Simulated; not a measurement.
Runs of the program on TiNi. The typed cell holds 4 atoms: a = 2.800 Å, b = 4.171 Å, c = 4.671 Å, α = 90.11°, β = 95.55°, γ = 90.02°. The cell is a database's computed one.

```csv
spin,k mesh,gap on the mesh (eV),pressure (GPa),moment (μB),largest force (eV/Å)
"collinear, ferrimagnetic start",10 × 7 × 6,none,-6.4,0.00,0.26
"collinear, ferromagnetic start",10 × 7 × 6,none,-6.4,0.00,0.26
"collinear, random start",10 × 7 × 6,none,-6.4,0.00,0.26
"collinear, antiferromagnetic start",10 × 7 × 6,none,-6.4,0.00,0.26
"non-collinear, random start",7 × 5 × 4,none,-6.6,0.00,(a)
off,10 × 7 × 6,none,-6.4,-,0.26
```

Alike in all rows: task single point; level PBEsol; potentials or basis built-in PAW; cell as given; cutoff (eV) 420; smearing fermi-dirac 0.05 eV.

Task: Estimate the missing entries.

Result: (a) 0.22.

Caveats: the PAW data sets come from PBE, with cores solved anew for the run's functional, which leaves a small shift of forces and pressure; the starting moments weren't kept (some runs).

A gap of «none» marks a metal or a gap under the smearing width.

Time and hardware: 6 timed runs behind this (PBEsol single point; inputs of 4 atoms) needed 4.9 s to 1.9 min of wall time each (median 91 s), on 2 threads of Intel Xeon 6975P-C (Granite Rapids). The hosts were shared, and the program was a development build.
